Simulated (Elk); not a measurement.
**La3In: levels along high-symmetry lines**

```
La In
1.0
     5.08540    0.00000    0.00000
     0.00000    5.08540    0.00000
     0.00000    0.00000    5.08540
La In
3 1
Direct
  0.00000 0.50000 0.50000
  0.50000 0.00000 0.50000
  0.50000 0.50000 0.00000
  0.00000 0.00000 0.00000
```

Atom numbers follow the list: La1, La2, La3, In4.

The geometry is COD entry 1538828, unchecked; take it as a test cell.

No spin–orbit coupling, which matters for the heavy atoms here.

Method: Elk 11.2.3 with local patches, DFT, PBE, all-electron APW+lo, Dirac cores, scalar-relativistic bands.

The runs use a Γ-centred 7×7×7 k mesh, Fermi–Dirac smearing of 0.0816 eV, R·Kmax = 8 on the mean sphere radius, lmax = 10, no spin polarisation; local orbitals for empty d or f shells were added to the species files; no run of a second program bears this one out, and levels, gaps and moments can depend on Elk's basis and start.

Points in fractions of the reciprocal vectors of this cell: Γ (0, 0, 0), X (0, 0.5, 0), M (0.5, 0.5, 0), R (0.5, 0.5, 0.5). The path joins them by straight lines in the order Γ–X–M–Γ–R–X–R–M; legs that retrace an earlier one aren't tabulated. Energies are in eV from the Fermi level.

Problem. Metal or insulator at this level of theory?

Solution. No gap opens: metallic or semimetallic.

Problem. Tabulate bands 23 to 29, counted from the lowest band of the run, along the path.

Solution. 
```json
{"k (1/Å)": "0.00", "point": "Γ", "band 23": "-0.87", "band 24": "-0.87", "band 25": "-0.83", "band 26": "-0.83", "band 27": "-0.83", "band 28": "0.81", "band 29": "0.81"}
{"k (1/Å)": "0.10", "point": "", "band 23": "-0.93", "band 24": "-0.82", "band 25": "-0.81", "band 26": "-0.81", "band 27": "-0.80", "band 28": "0.75", "band 29": "0.78"}
{"k (1/Å)": "0.21", "point": "", "band 23": "-1.14", "band 24": "-0.77", "band 25": "-0.76", "band 26": "-0.76", "band 27": "-0.61", "band 28": "0.68", "band 29": "0.74"}
{"k (1/Å)": "0.31", "point": "", "band 23": "-1.49", "band 24": "-0.71", "band 25": "-0.71", "band 26": "-0.70", "band 27": "-0.30", "band 28": "0.73", "band 29": "0.76"}
{"k (1/Å)": "0.41", "point": "", "band 23": "-1.63", "band 24": "-0.69", "band 25": "-0.69", "band 26": "-0.63", "band 27": "0.07", "band 28": "0.88", "band 29": "0.88"}
{"k (1/Å)": "0.51", "point": "", "band 23": "-1.35", "band 24": "-0.70", "band 25": "-0.70", "band 26": "-0.56", "band 27": "0.44", "band 28": "1.07", "band 29": "1.07"}
{"k (1/Å)": "0.62", "point": "X", "band 23": "-1.21", "band 24": "-0.71", "band 25": "-0.71", "band 26": "-0.54", "band 27": "0.61", "band 28": "1.04", "band 29": "1.12"}
{"k (1/Å)": "0.72", "point": "", "band 23": "-1.16", "band 24": "-0.77", "band 25": "-0.77", "band 26": "-0.48", "band 27": "0.59", "band 28": "1.03", "band 29": "1.04"}
{"k (1/Å)": "0.82", "point": "", "band 23": "-1.01", "band 24": "-0.91", "band 25": "-0.90", "band 26": "-0.34", "band 27": "0.48", "band 28": "0.81", "band 29": "1.03"}
{"k (1/Å)": "0.93", "point": "", "band 23": "-1.09", "band 24": "-1.07", "band 25": "-0.79", "band 26": "-0.10", "band 27": "0.31", "band 28": "0.61", "band 29": "1.04"}
{"k (1/Å)": "1.03", "point": "", "band 23": "-1.24", "band 24": "-1.22", "band 25": "-0.51", "band 26": "0.14", "band 27": "0.19", "band 28": "0.47", "band 29": "1.04"}
{"k (1/Å)": "1.13", "point": "", "band 23": "-1.34", "band 24": "-1.31", "band 25": "-0.21", "band 26": "0.03", "band 27": "0.36", "band 28": "0.48", "band 29": "1.04"}
{"k (1/Å)": "1.24", "point": "M", "band 23": "-1.35", "band 24": "-1.35", "band 25": "-0.01", "band 26": "-0.01", "band 27": "0.25", "band 28": "0.65", "band 29": "1.04"}
{"k (1/Å)": "1.34", "point": "", "band 23": "-1.34", "band 24": "-1.32", "band 25": "-0.23", "band 26": "0.07", "band 27": "0.33", "band 28": "0.50", "band 29": "0.95"}
{"k (1/Å)": "1.44", "point": "", "band 23": "-1.26", "band 24": "-1.25", "band 25": "-0.60", "band 26": "0.27", "band 27": "0.29", "band 28": "0.30", "band 29": "0.70"}
{"k (1/Å)": "1.54", "point": "", "band 23": "-1.19", "band 24": "-1.11", "band 25": "-0.98", "band 26": "0.04", "band 27": "0.18", "band 28": "0.38", "band 29": "0.65"}
{"k (1/Å)": "1.65", "point": "", "band 23": "-1.27", "band 24": "-1.13", "band 25": "-0.99", "band 26": "-0.23", "band 27": "0.04", "band 28": "0.19", "band 29": "1.03"}
{"k (1/Å)": "1.75", "point": "", "band 23": "-1.17", "band 24": "-1.07", "band 25": "-0.91", "band 26": "-0.47", "band 27": "-0.28", "band 28": "0.34", "band 29": "0.79"}
{"k (1/Å)": "1.85", "point": "", "band 23": "-0.99", "band 24": "-0.92", "band 25": "-0.87", "band 26": "-0.66", "band 27": "-0.54", "band 28": "0.52", "band 29": "0.55"}
{"k (1/Å)": "1.96", "point": "", "band 23": "-0.92", "band 24": "-0.85", "band 25": "-0.82", "band 26": "-0.78", "band 27": "-0.73", "band 28": "0.58", "band 29": "0.73"}
{"k (1/Å)": "2.06", "point": "", "band 23": "-0.87", "band 24": "-0.86", "band 25": "-0.84", "band 26": "-0.83", "band 27": "-0.82", "band 28": "0.77", "band 29": "0.80"}
{"k (1/Å)": "2.11", "point": "Γ", "band 23": "-0.87", "band 24": "-0.87", "band 25": "-0.83", "band 26": "-0.83", "band 27": "-0.83", "band 28": "0.81", "band 29": "0.81"}
{"k (1/Å)": "2.16", "point": "", "band 23": "-0.87", "band 24": "-0.87", "band 25": "-0.84", "band 26": "-0.82", "band 27": "-0.82", "band 28": "0.77", "band 29": "0.82"}
{"k (1/Å)": "2.26", "point": "", "band 23": "-0.89", "band 24": "-0.86", "band 25": "-0.86", "band 26": "-0.75", "band 27": "-0.75", "band 28": "0.50", "band 29": "0.87"}
{"k (1/Å)": "2.36", "point": "", "band 23": "-1.05", "band 24": "-0.84", "band 25": "-0.84", "band 26": "-0.60", "band 27": "-0.60", "band 28": "0.24", "band 29": "0.96"}
{"k (1/Å)": "2.47", "point": "", "band 23": "-1.32", "band 24": "-0.81", "band 25": "-0.81", "band 26": "-0.40", "band 27": "-0.40", "band 28": "0.22", "band 29": "1.09"}
{"k (1/Å)": "2.57", "point": "", "band 23": "-1.34", "band 24": "-0.77", "band 25": "-0.77", "band 26": "-0.17", "band 27": "-0.17", "band 28": "0.40", "band 29": "1.13"}
{"k (1/Å)": "2.67", "point": "", "band 23": "-1.08", "band 24": "-0.70", "band 25": "-0.70", "band 26": "0.04", "band 27": "0.04", "band 28": "0.67", "band 29": "0.96"}
{"k (1/Å)": "2.77", "point": "", "band 23": "-0.79", "band 24": "-0.66", "band 25": "-0.66", "band 26": "0.13", "band 27": "0.13", "band 28": "0.81", "band 29": "0.81"}
{"k (1/Å)": "2.87", "point": "", "band 23": "-0.71", "band 24": "-0.71", "band 25": "-0.51", "band 26": "0.09", "band 27": "0.09", "band 28": "0.91", "band 29": "0.91"}
{"k (1/Å)": "2.98", "point": "", "band 23": "-0.87", "band 24": "-0.87", "band 25": "-0.19", "band 26": "0.13", "band 27": "0.13", "band 28": "1.10", "band 29": "1.10"}
{"k (1/Å)": "3.08", "point": "", "band 23": "-1.03", "band 24": "-1.03", "band 25": "0.13", "band 26": "0.23", "band 27": "0.23", "band 28": "1.22", "band 29": "1.28"}
{"k (1/Å)": "3.18", "point": "R", "band 23": "-1.09", "band 24": "-1.09", "band 25": "0.27", "band 26": "0.27", "band 27": "0.27", "band 28": "1.24", "band 29": "1.39"}
{"k (1/Å)": "3.28", "point": "", "band 23": "-1.10", "band 24": "-1.00", "band 25": "0.14", "band 26": "0.20", "band 27": "0.23", "band 28": "1.21", "band 29": "1.28"}
{"k (1/Å)": "3.38", "point": "", "band 23": "-1.14", "band 24": "-0.74", "band 25": "-0.07", "band 26": "-0.02", "band 27": "0.13", "band 28": "1.10", "band 29": "1.13"}
{"k (1/Å)": "3.49", "point": "", "band 23": "-1.29", "band 24": "-0.36", "band 25": "-0.33", "band 26": "-0.11", "band 27": "0.00", "band 28": "0.88", "band 29": "0.97"}
{"k (1/Å)": "3.59", "point": "", "band 23": "-1.44", "band 24": "-0.61", "band 25": "-0.15", "band 26": "0.04", "band 27": "0.08", "band 28": "0.70", "band 29": "0.71"}
{"k (1/Å)": "3.69", "point": "", "band 23": "-1.45", "band 24": "-0.82", "band 25": "-0.32", "band 26": "0.27", "band 27": "0.30", "band 28": "0.49", "band 29": "0.59"}
{"k (1/Å)": "3.80", "point": "", "band 23": "-1.28", "band 24": "-0.98", "band 25": "-0.49", "band 26": "-0.14", "band 27": "0.55", "band 28": "0.59", "band 29": "0.82"}
{"k (1/Å)": "3.90", "point": "", "band 23": "-1.11", "band 24": "-0.99", "band 25": "-0.63", "band 26": "-0.41", "band 27": "0.58", "band 28": "0.86", "band 29": "1.01"}
{"k (1/Å)": "4.00", "point": "", "band 23": "-1.20", "band 24": "-0.75", "band 25": "-0.70", "band 26": "-0.52", "band 27": "0.61", "band 28": "1.03", "band 29": "1.11"}
{"k (1/Å)": "4.05", "point": "X", "band 23": "-1.21", "band 24": "-0.71", "band 25": "-0.71", "band 26": "-0.54", "band 27": "0.61", "band 28": "1.04", "band 29": "1.12"}
{"k (1/Å)": "4.93", "point": "R", "band 23": "-1.09", "band 24": "-1.09", "band 25": "0.27", "band 26": "0.27", "band 27": "0.27", "band 28": "1.24", "band 29": "1.39"}
{"k (1/Å)": "5.02", "point": "", "band 23": "-1.09", "band 24": "-1.04", "band 25": "0.17", "band 26": "0.22", "band 27": "0.22", "band 28": "1.21", "band 29": "1.30"}
{"k (1/Å)": "5.12", "point": "", "band 23": "-1.10", "band 24": "-0.90", "band 25": "-0.10", "band 26": "0.10", "band 27": "0.10", "band 28": "1.12", "band 29": "1.19"}
{"k (1/Å)": "5.21", "point": "", "band 23": "-1.14", "band 24": "-0.67", "band 25": "-0.46", "band 26": "0.00", "band 27": "0.00", "band 28": "1.00", "band 29": "1.11"}
{"k (1/Å)": "5.31", "point": "", "band 23": "-1.22", "band 24": "-0.85", "band 25": "-0.38", "band 26": "-0.03", "band 27": "-0.03", "band 28": "0.86", "band 29": "1.06"}
{"k (1/Å)": "5.40", "point": "", "band 23": "-1.29", "band 24": "-1.17", "band 25": "-0.06", "band 26": "-0.03", "band 27": "-0.03", "band 28": "0.75", "band 29": "1.04"}
{"k (1/Å)": "5.50", "point": "", "band 23": "-1.34", "band 24": "-1.34", "band 25": "-0.01", "band 26": "-0.01", "band 27": "0.20", "band 28": "0.66", "band 29": "1.04"}
{"k (1/Å)": "5.54", "point": "M", "band 23": "-1.35", "band 24": "-1.35", "band 25": "-0.01", "band 26": "-0.01", "band 27": "0.25", "band 28": "0.65", "band 29": "1.04"}
```

Cost: the Elk run behind this (4 atoms in its input) took 2.9 min of wall time on one thread of Arm Neoverse V2. The command was `OMP_NUM_THREADS=1 elk`. The host was shared with other jobs.
